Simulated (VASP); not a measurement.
Crystal: YSb.

```
Y Sb
1.0
     3.74628    0.00000    0.00000
     0.00000    3.74628    0.00000
     0.00000    0.00000    3.74628
Y Sb
1 1
Direct
  0.50000 0.50000 0.50000
  0.00000 0.00000 0.00000
```

Measurements of this composition are mostly on another form, of space group No. 225.

The cell isn't the ideal one: Al -> Sb on all its sites, in the parent's cell.

- Program: VASP 6.6.1
- Task: relaxation of cell and atoms
- Functional: PBE
- Potentials or basis: VASP PAW PBE potentials, release 64 (Y_sv, Sb)
- Cutoff: 600 eV
- k mesh: 12 × 12 × 12
- Occupations: gaussian, width 0.1 eV
- Spin: no spin polarisation

At the start: pressure 3.1 GPa; volume 26.29 Å³/atom.

**Question.** How do energy, volume and symmetry change on relaxing?

**Answer.** Over 3 steps the energy falls by 11.1 meV/atom and the volume is 27.49 Å³/atom (+4.6 %); space group Pm-3m (No. 221, to 0.05 Å).

The path:
| step | energy change (eV) | largest force (eV/Å) | pressure (GPa) | volume (Å³) |
| --- | --- | --- | --- | --- |
| 1 | 0.0000 | 0.0000 | 3.09 | 52.58 |
| 2 | -0.0142 | 0.0000 | -1.66 | 56.52 |
| 3 | -0.0223 | 0.0000 | 0.00 | 54.98 |

Final structure:
```
CELL_PARAMETERS angstrom
3.80261 0.00000 0.00000
0.00000 3.80261 0.00000
0.00000 0.00000 3.80261
ATOMIC_POSITIONS crystal
Y 0.50000 0.50000 0.50000
Sb 0.00000 0.00000 0.00000
```

The PBE cell relaxation behind this (2 atoms in its input) took 2.4 min of wall time on one MPI rank of Intel Xeon Platinum 8259CL (Skylake/Cascade Lake). The command was `mpirun -np 1 vasp_std > vasp.out`. The host was shared with other jobs, which can slow a run.
